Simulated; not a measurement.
# HfRh3: properties at the relaxed cell

The task here is to estimate one member of a computed series from the others.

Computed with an electronic-structure code (DFT PBEsol, scalar-relativistic, plane waves, PAW, unless a step's input says otherwise).

1 further run of the same task is left out (set aside as unsound or not needed).

## The starting structure

The structure is cubic, space group Pm-3m (No. 221). The conventional cell has a = 3.895 Å, b = 3.895 Å, c = 3.895 Å, α = 90.00°, β = 90.00°, γ = 90.00°. Hf (site symmetry m-3m) has 12 Rh at 2.75 Å in its first shell of neighbours. Rh (site symmetry 4/mmm) is surrounded by 4 Hf at 2.75 Å and 8 Rh at 2.75 Å.

Structure file:

```xyz
4
Lattice="3.8947 0.0000 0.0000 0.0000 3.8947 0.0000 0.0000 0.0000 3.8947" Properties=species:S:1:pos:R:3 pbc="T T T"
Hf    0.0000    0.0000    0.0000
Rh    0.0000    1.9473    1.9473
Rh    1.9473    0.0000    1.9473
Rh    1.9473    1.9473    0.0000
```

It is the result of an earlier relaxation at this level (volume 14.77 Å³/atom; gap on the mesh: none (metal)).

Set-up of the first run:

Contents of input.yaml:

```yaml
crystal:
  lattice:
    - [3.8946501698, 0.0, 0.0]
    - [0.0, 3.8946501698, 0.0]
    - [0.0, 0.0, 3.8946501698]
  atoms:
    - { symbol: Hf, position: [0.0, 0.0, 0.0] }
    - { symbol: Rh, position: [0.0, 0.5, 0.5] }
    - { symbol: Rh, position: [0.5, 0.0, 0.5] }
    - { symbol: Rh, position: [0.5, 0.5, 0.0] }
basis:
  ecutwfc: 420
kpoints:
  mp_grid: { grid: [12, 12, 12] }
  band_path:
    path:
      - [[0.0, 0.0, 0.0], [0.0, 0.5, 0.0], [0.5, 0.5, 0.0], [0.0, 0.0, 0.0], [0.5, 0.5, 0.5], [0.0, 0.5, 0.0]]
      - [[0.5, 0.5, 0.5], [0.5, 0.5, 0.0]]
    npoints: 14
hamiltonian:
  xc: pbesol
scf:
  occupations: { method: gaussian, width: 0.1 }
  n_extra_bands: 10
output:
  forces: true
  stress: true
  eigenvalues: true
  populations: true
  dos: { projected: true, de: 0.02, nscf_kmesh: { grid: [18, 18, 18] } }
  bader: true
  write_density: true
  write_potential: true
  elf: true
  volumetric_format: npy
```

Started as:

```console
$ dft run input.yaml --threads 1 --pin off --max-ram 2560MiB --backend cpu --events-out ev --progress --plain --runs-dir out
```

Steps of the session up to this table: Electronic structure at the relaxed geometry; The cell scaled to 0.97 of its volume; Point at V/V0 = 1.03; Point at V/V0 = 0.94; Point at V/V0 = 1.06.

One of the session's tables, all rows but one given; the rest of the session is left out.

It belongs to the step «Equation of state». 

```
volume (Å³/atom)  energy above the lowest point (meV/atom)  pressure (GPa)
          13.883                                      45.7           17.60
          14.326                                      10.7            8.05
          14.769                                       0.0            0.00
          15.212                                         ?               ?
          15.655                                      36.7          -12.48
```

**Question.** Estimate the row for volume (Å³/atom) = 15.212.

Worked estimate for «energy above the lowest point (meV/atom)». A straight line through the neighbours (14.769, 0.0) and (15.655, 36.7) gives 0.0 + (36.7 − 0.0) × (15.212 − 14.769) / (15.655 − 14.769) = 18.4; a parabola fitted to 3 rows on both sides gives 8.7.

The run gave: energy above the lowest point (meV/atom): 9.7; pressure (GPa): -6.77. In «energy above the lowest point (meV/atom)» the line misses by +8.7 and the parabola by -1.0.

Wall-clock times with 4 atoms in the input, where recorded: PBEsol single point (5 runs), 9.2 to 52 s each; PBEsol cell relaxation, 58 s. They ran on one thread of Arm Neoverse V2. Each time covers all that its run computed. The hosts were shared, so the times are rough. The program was a development build.
